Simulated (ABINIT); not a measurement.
TiPd:

```
CELL_PARAMETERS angstrom
3.18000 0.00000 0.00000
0.00000 3.18000 0.00000
0.00000 0.00000 3.18000
ATOMIC_POSITIONS crystal
Pd 0.00000 0.00000 0.00000
Ti 0.50000 0.50000 0.50000
```

Base run:

* Program: ABINIT 10.8.3 (patched build)
* Functional: PBE
* Potentials or basis: JTH PAW PBE v2.0
* Cutoff: 599 eV
* k mesh: 8 × 8 × 8
* Occupations: fermi-dirac, width 0.05 eV
* Spin: no spin polarisation

Its results: band gap on the k mesh none (metal or under the smearing width); pressure -0.3 GPa.

Question: After a change of settings the same cell gave: band gap on the k mesh none (metal or under the smearing width); pressure -7.0 GPa. Which change was it?
A. functional from PBE to PW91
B. k mesh from 8 × 8 × 8 to 10 × 10 × 10
C. functional from PBE to WC
D. functional from PBE to PBEsol; k mesh from 8 × 8 × 8 to 6 × 6 × 6

Answer: D.

Caveats: the PAW data sets were made with another functional, which shifts forces and pressure a little (some runs).

Cost: 6 timed runs behind this (inputs of 2 atoms) took 27 to 46 s of wall time each (median 39 s), on one thread of AMD EPYC 9R45 (Zen 5) or Arm Neoverse V2. Among them: PBEsol single point, 27 s; PW91 band structure, 46 s. This isn't a like-for-like benchmark. The hosts were shared with other jobs.
